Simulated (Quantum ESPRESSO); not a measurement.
Crystal: YbAl3.

```
Yb Al
1.0
     4.29210    0.00000    0.00000
     0.00000    4.29210    0.00000
     0.00000    0.00000    4.29210
Yb Al
1 3
Cartesian
  0.0000 0.0000 0.0000
  2.1460 0.0000 2.1460
  2.1460 2.1460 0.0000
  0.0000 2.1460 2.1460
```

The cell comes from a database or a generator and needn't be the stable form of this composition.

* Program: Quantum ESPRESSO 7.5
* Task: single point
* Functional: PBEsol
* Potentials or basis: SSSP 1.3 efficiency PBE
* Cutoff: 748 eV
* Density cutoff: 5987 eV
* k mesh: 6 × 6 × 6
* Occupations: fermi-dirac, width 0.05 eV
* Spin: collinear spin, ferromagnetic start
* Starting moments: [1.0, 0.0, 0.0, 0.0] μB

On this cell: pressure -5.3 GPa; largest force zero by symmetry; net moment 0.00 μB per cell; band gap on the k mesh none (metal or under the smearing width).

The same run follows on a disturbed copy (atoms moved at random, drawn with an rms of 0.05 Å):

```
Yb Al
1.0
     4.29210    0.00000    0.00000
     0.00000    4.29210    0.00000
     0.00000    0.00000    4.29210
Yb Al
1 3
Cartesian
  0.0487 -0.0050 -0.0278
  2.1325 0.0005 2.1469
  2.1452 2.1520 0.0127
  0.0008 2.1210 2.1440
```

What does the disturbed cell give?

The energy (extrapolated to zero smearing) moves by +4.2 meV/atom; pressure -5.3 GPa; largest force 0.488 eV/Å; net moment 0.00 μB per cell; band gap on the k mesh none (metal or under the smearing width).

Forces in eV/Å, atoms in the order of the input:
```
Yb  -0.433 -0.028  0.225
Al   0.232 -0.020 -0.093
Al   0.174 -0.046 -0.053
Al   0.026  0.094 -0.079
```

Caveats: the potentials were made for another functional, which shifts forces and pressure; spin-orbit coupling is left out, which moves the levels of the heavy elements; without U or exact exchange the f levels are misplaced, which can close gaps and shift moments and volumes.

Time and hardware: of two timed runs behind this (PBEsol single point; inputs of 4 atoms), the shorter took 1.9 min of wall time and the longer 5.5 min, on 2 MPI ranks of Arm Neoverse V2. Launch command of the longer: `OMP_NUM_THREADS=1 mpirun -n 2 pw.x -nk 2 -in pw.in > pw.out`. The hosts were shared, so the times are rough.
